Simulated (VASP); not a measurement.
# Find the fault: PbTe, ion-clamped dielectric tensor

PbTe, Fm-3m (no. 225), 2 atoms in the cell. LDA, ion-clamped dielectric tensor and Born charges; PAW potentials Pb_d, Te (LDA set).

The run ends normally, but its results are wrong: Born charges off by up to 4.477 e; ion-clamped dielectric constant, mean 5.097 in place of 35.27.

The input:

INCAR:
```
SYSTEM = TePb
ALGO = Normal
EDIFF = 1E-8
ENCUT = 310
GGA = CA
ISMEAR = 0
KPAR = 1
LASPH = .TRUE.
LCHARG = .FALSE.
LEPSILON = .TRUE.
LREAL = .FALSE.
LWAVE = .FALSE.
NELM = 120
PREC = Accurate
SIGMA = 0.02
```

KPOINTS:
```
Automatic mesh
0
Gamma
  1 1 1
  0 0 0
```

POSCAR:
```
TePb
1.0
    0.0000000000      3.1928441766      3.1928441766
    3.1928441766      0.0000000000      3.1928441766
    3.1928441766      3.1928441766      0.0000000000
Pb Te
1 1
Direct
    0.0000000000      0.0000000000      0.0000000000
    0.5000000000      0.5000000000      0.5000000000
```

Commands:
```
cat potpaw_LDA.64/Pb_d/POTCAR potpaw_LDA.64/Te/POTCAR > POTCAR
mpirun -np 2 vasp_std > vasp.out
```

## Answer

Cause: one k point for a small cell. A small cell has a large Brillouin zone, which one k point can't stand for.

What mends it: k mesh: 1 × 1 × 1 becomes 8 × 8 × 8.

The working inputs serve as the yardstick here. Their own meshes and cutoffs needn't be converged.

Cost: 3 timed runs behind this (inputs of 2 atoms) took 17 s to 93 min of wall time each, on 2 MPI ranks of AMD EPYC 7R43 (Zen 3). Among them: LDA relaxation, 93 min. The hosts were shared with other jobs.
